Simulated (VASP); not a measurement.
# Sr3SnO (Pm-3m) in VASP: further runs

Aim: see how the results for Sr3SnO move with the level of theory and the settings. Levels: PW91, AM05, PBE. Tasks: relaxation of cell and atoms, single point.

Program: VASP 6.6.1. These are calculated values, not measurements. Logs are shortened: lines on timing, memory, paths and dates and some standing lists are left out, and cuts for length are marked.

### Step 1. The crystal as given

Symmetry: Pm-3m, No. 221, cubic system. The conventional cell has a = 5.120 Å, b = 5.120 Å, c = 5.120 Å, α = 90.00°, β = 90.00°, γ = 90.00°. Around Sn (site symmetry m-3m) lie 12 Sr at 3.62 Å. Around Sr (site symmetry 4/mmm) lie 2 O at 2.56 Å. Around O (site symmetry m-3m) lie 6 Sr at 2.56 Å.

### Step 2. Relaxation of cell and atoms, PW91

Input file INCAR:

```
ALGO = Normal ; EDIFF = 1E-7
EDIFFG = -0.01 ; ENCUT = 600
GGA = 91 ; IBRION = 2
ISIF = 3 ; ISMEAR = -1
LASPH = T ; LCHARG = F
LREAL = F ; LWAVE = F
NELM = 100 ; NSW = 60
PREC = Accurate ; SIGMA = 0.05
```

Input file KPOINTS:

```
k-points
0
Gamma
  5 5 5
```

Input file POSCAR:

```
Sr3SnO
1.0
    5.1200000000      0.0000000000      0.0000000000
    0.0000000000      5.1200000000      0.0000000000
    0.0000000000      0.0000000000      5.1200000000
Sn Sr O
1 3 1
Direct
    0.0000000000      0.0000000000      0.0000000000
    0.5000000000      0.5000000000      0.0000000000
    0.5000000000      0.0000000000      0.5000000000
    0.0000000000      0.5000000000      0.5000000000
    0.5000000000      0.5000000000      0.5000000000
```

Potentials or basis: VASP PAW PBE potentials, release 64 (Sn_d, Sr_sv, O).

Launch:

```sh
cat potpaw_PBE.64/Sn_d/POTCAR potpaw_PBE.64/Sr_sv/POTCAR potpaw_PBE.64/O/POTCAR > POTCAR
mpirun -np 1 vasp_std > vasp.out
```

OUTCAR:

```text
EDIFF = 1E-7
   EDIFFG = -0.01
   ENCUT = 600
   GGA = 91
   IBRION = 2
   ISIF = 3
   ISMEAR = -1
   LASPH = T
   LREAL = F
   NELM = 100
   NSW = 60
   PREC = Accurate

 ion  position               nearest neighbor table
   1  0.000  0.000  0.000-   2 3.62   3 3.62   4 3.62   3 3.62   4 3.62   2 3.62   4 3.62   4 3.62
                             2 3.62   3 3.62   3 3.62   2 3.62
   2  0.500  0.500  0.000-   5 2.56   5 2.56   4 3.62   1 3.62   3 3.62   4 3.62   3 3.62   1 3.62
                             3 3.62   3 3.62   1 3.62   4 3.62   4 3.62   1 3.62
   3  0.500  0.000  0.500-   5 2.56   5 2.56   4 3.62   1 3.62   1 3.62   2 3.62   2 3.62   4 3.62
                             2 3.62   2 3.62   1 3.62   4 3.62   1 3.62   4 3.62
   4  0.000  0.500  0.500-   5 2.56   5 2.56   3 3.62   1 3.62   1 3.62   2 3.62   1 3.62   3 3.62
                             1 3.62   2 3.62   3 3.62   2 3.62   2 3.62   3 3.62
   5  0.500  0.500  0.500-   2 2.56   3 2.56   4 2.56   2 2.56   3 2.56   4 2.56

  LATTYP: Found a simple cubic cell.
 ALAT       =     5.1200000000

  Lattice vectors:

 A1 = (   5.1200000000,   0.0000000000,   0.0000000000)
 A2 = (   0.0000000000,   5.1200000000,   0.0000000000)
 A3 = (   0.0000000000,   0.0000000000,   5.1200000000)

Analysis of symmetry for initial positions (statically):
=====================================================================
 Subroutine PRICEL returns:
 Original cell was already a primitive cell.

 Routine SETGRP: Setting up the symmetry group for a
 simple cubic supercell.

 Subroutine GETGRP returns: Found 48 space group operations
 (whereof 48 operations were pure point group operations)
 out of a pool of 48 trial point group operations.

The static configuration has the point symmetry O_h .

Analysis of symmetry for dynamics (positions and initial velocities):
=====================================================================
 Subroutine PRICEL returns:
 Original cell was already a primitive cell.

 Routine SETGRP: Setting up the symmetry group for a
 simple cubic supercell.

 Subroutine GETGRP returns: Found 48 space group operations
 (whereof 48 operations were pure point group operations)
 out of a pool of 48 trial point group operations.

The dynamic configuration has the point symmetry O_h .

 Subroutine INISYM returns: Found 48 space group operations
 (whereof 48 operations are pure point group operations),
 and found     1 'primitive' translations

----------------------------------------------------------------------------------------

                                     Primitive cell

  volume of cell :     134.2177

  direct lattice vectors                    reciprocal lattice vectors
     5.120000000  0.000000000  0.000000000     0.195312500  0.000000000  0.000000000
     0.000000000  5.120000000  0.000000000     0.000000000  0.195312500  0.000000000
     0.000000000  0.000000000  5.120000000     0.000000000  0.000000000  0.195312500

  length of vectors
     5.120000000  5.120000000  5.120000000     0.195312500  0.195312500  0.195312500

  position of ions in fractional coordinates (direct lattice)
     0.000000000  0.000000000  0.000000000
     0.500000000  0.500000000  0.000000000
     0.500000000  0.000000000  0.500000000
     0.000000000  0.500000000  0.500000000
     0.500000000  0.500000000  0.500000000

  ion indices of the primitive-cell ions
   primitive index   ion index
                 1           1
                 2           2
                 3           3
                 4           4
                 5           5

----------------------------------------------------------------------------------------

 KPOINTS: k-points

Automatic generation of k-mesh.
 Grid dimensions read from file:
 generate k-points for:    5    5    5

 Generating k-lattice:

  Cartesian coordinates                     Fractional coordinates (reciprocal lattice)
     0.039062500  0.000000000  0.000000000     0.200000000  0.000000000  0.000000000
     0.000000000  0.039062500  0.000000000     0.000000000  0.200000000  0.000000000
     0.000000000  0.000000000  0.039062500     0.000000000  0.000000000  0.200000000

  Length of vectors
     0.039062500  0.039062500  0.039062500

  Shift w.r.t. Gamma in fractional coordinates (k-lattice)
     0.000000000  0.000000000  0.000000000

 Subroutine IBZKPT returns following result:
 ===========================================

 Found     10 irreducible k-points:

 Following reciprocal coordinates:
            Coordinates               Weight
  0.000000  0.000000  0.000000      1.000000
  0.200000  0.000000  0.000000      6.000000
  0.400000  0.000000  0.000000      6.000000
  0.200000  0.200000  0.000000     12.000000
  0.400000  0.200000  0.000000     24.000000
  0.400000  0.400000  0.000000     12.000000
  0.200000  0.200000  0.200000      8.000000
  0.400000  0.200000  0.200000     24.000000
  0.400000  0.400000  0.200000     24.000000
  0.400000  0.400000  0.400000      8.000000
   k-points           NKPTS =     10   k-points in BZ     NKDIM =     10   number of bands    NBANDS=     30
   number of dos      NEDOS =    301   number of ions     NIONS =      5
   total plane-waves  NPLWV =  74088
   dimension x,y,z NGX =    42 NGY =   42 NGZ =   42
   dimension x,y,z NGXF=    84 NGYF=   84 NGZF=   84
   ions per type =               1   3   1
   NGX,Y,Z   is equivalent  to a cutoff of  13.64, 13.64, 13.64 a.u.
   NGXF,Y,Z  is equivalent  to a cutoff of  27.27, 27.27, 27.27 a.u.
 SYSTEM =  unknown system
   PREC   = accura    normal or accurate (medium, high low for compatibility)
   ISTART =      0    job   : 0-new  1-cont  2-samecut
   ICHARG =      2    charge: 1-file 2-atom 10-const
   ISPIN  =      1    spin polarized calculation?
   LNONCOLLINEAR =      F non collinear calculations
   LSORBIT =      F    spin-orbit coupling
   LASPH  =      T    aspherical Exc in radial PAW
   ENCUT  =  600.0 eV  44.10 Ry    6.64 a.u.  10.23 10.23 10.23*2*pi/ulx,y,z
   NELM   =    100;   NELMIN=  2; NELMDL= -5     # of ELM steps
   EDIFF  = 0.1E-06   stopping-criterion for ELM
   LREAL  =      F    real-space projection
   EDIFFG = -.1E-01   stopping-criterion for IOM
   NSW    =     60    number of steps for IOM
   IBRION =      2    ionic relax: 0-MD 1-quasi-New 2-CG
   NFREE  =      1    steps in history (QN), initial steepest desc. (CG)
   ISIF   =      3    stress and relaxation
   ISYM   =      2    0-nonsym 1-usesym 2-fastsym
   POTIM  = 0.5000    time-step for ionic-motion
   TEBEG  =    0.0;   TEEND  =   0.0 temperature during run
   PSTRESS=    0.0 pullay stress
   NELECT =      50.0000    total number of electrons
   NUPDOWN=      -1.0000    fix difference up-down
   EMIN   =  10.00;   EMAX   =-10.00  energy-range for DOS
   EFERMI =   0.00;   METHOD = LEGACY
   ISMEAR =    -1;   SIGMA  =   0.05  broadening in eV -4-tet -1-fermi 0-gaus
   EFERMI_NEDOS =   21; number of points for ismear=-14 and -15
   IALGO  =     38    algorithm
   IMIX   =      4    mixing-type and parameters
     AMIX     =   0.40;   BMIX     =  1.00
     AMIX_MAG =   1.60;   BMIX_MAG =  1.00
  volume/ion in A,a.u.               =      26.84       181.15
  Fermi-wavevector in a.u.,A,eV,Ry     =   1.177954  2.226010 18.879102  1.387575
  Thomas-Fermi vector in A             =   2.314291
   LORBIT       =      0    0 simple, 1 ext, 2 COOP (PROOUT), +10 PAW based schemes
   GGA     = 91    functional components
   LHFCALC =     F    Hartree Fock is set to
   AEXX    =    0.0000 exact exchange contribution
   IVDW    =     0    specifies the selected vdW correction
   LEPSILON=     F    determine dielectric tensor
   LRPA    =     F    only Hartree local field effects (RPA)
 conjugate gradient relaxation of ions
 non-spin polarized calculation
  energy-cutoff  :      600.00
  volume of cell :      134.22
 maximum number of plane-waves:      4505
 NGX is ok and might be reduce to    42
   NGX = 21   NGY = 21   NGZ = 21

--------------------------------------- Ionic step        1  -------------------------------------------

 number of electron      49.9999987 magnetization

 Free energy of the ion-electron system (eV)
  ---------------------------------------------------
  ext. energy  EPLUGINS =         0.00000000
  ---------------------------------------------------
  free energy    TOTEN  =       -21.50801379 eV

  energy without entropy =      -21.50544850  energy(sigma->0) =      -21.50673114

------------------------ aborting loop because EDIFF is reached ----------------------------------------

  FORCE on cell =-STRESS in cart. coord.  units (eV):
  Direction    XX          YY          ZZ          XY          YZ          ZX
  --------------------------------------------------------------------------------------
  -------------------------------------------------------------------------------------
  Total        1.1792493      1.1792493      1.1792493     -0.0000000     -0.0000000      0.0000000
  in kB       14.0768775     14.0768775     14.0768775     -0.0000000     -0.0000000      0.0000000
  external PRESSURE =      14.0768775 kB  Pullay stress =       0.0000000 kB
[... 63 lines left out ...]
  energy  without entropy=      -21.5222585201  energy(sigma->0) =      -21.52350788

--------------------------------------- Ionic step        3  -------------------------------------------

 number of electron      49.9999986 magnetization

 Free energy of the ion-electron system (eV)
  ---------------------------------------------------
  ext. energy  EPLUGINS =         0.00000000
  ---------------------------------------------------
  free energy    TOTEN  =       -21.52514959 eV

  energy without entropy =      -21.52264821  energy(sigma->0) =      -21.52389890

 E-fermi :   4.2557     XC(G=0):  -9.2654

 val. band max:        4.0980002203   @ k =   0.0000   0.0000   0.0000
 cond. band min:       4.3016479569   @ k =   0.0000   0.0000   0.0000
 fundamental gap:      0.2036477367
 Fermi energy:         4.2557115567

 k-point     1 :       0.0000    0.0000    0.0000
  band No.  band energies     occupation
      1     -31.7201      2.00000
      2     -31.6070      2.00000
      3     -31.6070      2.00000
      4     -16.2165      2.00000
      5     -16.2165      2.00000
      6     -16.2165      2.00000
[... 351 lines left out ...]
  FREE ENERGIE OF THE ION-ELECTRON SYSTEM (eV)
  ---------------------------------------------------
  free  energy   TOTEN  =       -21.5251495909 eV

  energy  without entropy=      -21.5226482103  energy(sigma->0) =      -21.52389890

 reached required accuracy - stopping structural energy minimisation
```

It took 5.3 min on 1 thread of AMD EPYC, shared host; peak memory 0.26 GiB.

Results:

```
Free energy                            : -21.5251 eV
Relaxed volume                         : 27.64 Å³/atom
Relaxed cell                           : a = 5.170 Å, b = 5.170 Å, c = 5.170 Å, α = 90.00°, β = 90.00°, γ = 90.00°
Space group after relaxing (to 0.05 Å) : Pm-3m (No. 221)
Energy gained by relaxing              : 3.4 meV/atom
Ionic steps                            : 3
Pressure after relaxing                : 0.0 GPa
Band gap on the k mesh                 : none (metal or under the smearing width)
```

The path:
```tsv
step	energy change (eV)	largest force (eV/Å)	pressure (GPa)	volume (Å³)
1	0.0000	0.0000	1.41	134.22
2	-0.0167	0.0000	-0.20	138.85
3	-0.0171	0.0000	0.00	138.22
```

Final structure:
```
Sn Sr O
1.0
     5.17042    0.00000    0.00000
     0.00000    5.17042    0.00000
     0.00000    0.00000    5.17042
Sn Sr O
1 3 1
Cartesian
  0.0000 0.0000 0.0000
  2.5852 2.5852 0.0000
  2.5852 0.0000 2.5852
  0.0000 2.5852 2.5852
  2.5852 2.5852 2.5852
```

Caveat: the PAW data sets were made with another functional, which shifts forces and pressure a little.

[end of part 1 of 3]
